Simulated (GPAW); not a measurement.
Crystal: SnSe2.

```
CELL_PARAMETERS angstrom
3.81100 0.00000 0.00000
-1.90550 3.30042 0.00000
0.00000 0.00000 6.13600
ATOMIC_POSITIONS crystal
Sn 0.00000 0.00000 0.00000
Se 0.66667 0.33333 0.75100
Se 0.33333 0.66667 0.24900
```

```yaml
Program: GPAW 26.7.0
Task: relaxation of cell and atoms
Functional: r2SCAN
Dispersion: D3(BJ)
Potentials_or_basis: GPAW PAW data sets (gpaw-data 1.2.1)
Cutoff: 600 eV
Basis: pw
k_mesh: 6 × 6 × 3
Occupations: fermi-dirac, width 0.05 eV
Spin: no spin polarisation
```

At the start: pressure 2.4 GPa; volume 25.73 Å³/atom.

Task: Where does the relaxation end?

Result: Over 13 steps the energy falls by 8.6 meV/atom and the volume is 26.41 Å³/atom (+2.7 %); space group P-3m1 (No. 164, to 0.05 Å).

Step by step:
```tsv
step	energy change (eV)	largest force (eV/Å)	pressure (GPa)	volume (Å³)
1	0.0000	0.4895	2.44	77.18
2	-0.0120	0.3480	1.72	77.61
3	-0.0251	0.0059	0.04	78.70
4	-0.0252	0.0066	-0.02	78.74
5	-0.0252	0.0191	-0.05	78.77
6	-0.0254	0.0328	-0.07	78.79
7	-0.0255	0.0350	-0.02	78.79
8	-0.0256	0.0249	0.06	78.77
9	-0.0256	0.0143	0.11	78.76
10	-0.0257	0.0028	0.14	78.80
11	-0.0258	0.0099	0.15	78.90
12	-0.0259	0.0146	0.11	79.08
13	-0.0259	0.0083	0.04	79.23
```

Final structure:
```
Sn Se
1.0
     3.82406    0.00000    0.00000
    -1.91203    3.31173    0.00000
     0.00000    0.00000    6.25613
Sn Se
1 2
Direct
  0.00000 0.00000 0.00000
  0.66667 0.33333 0.74896
  0.33333 0.66667 0.25104
```

Caveat: the real-space grid changes only in steps as the cell moves; the PAW data sets were made with another functional, which shifts forces and pressure a little.

Run time: the r2SCAN+D3(BJ) cell relaxation behind this (3 atoms in its input) took 15 min of wall time on one thread of Arm Neoverse V2. The host was shared with other jobs, which can slow a run.
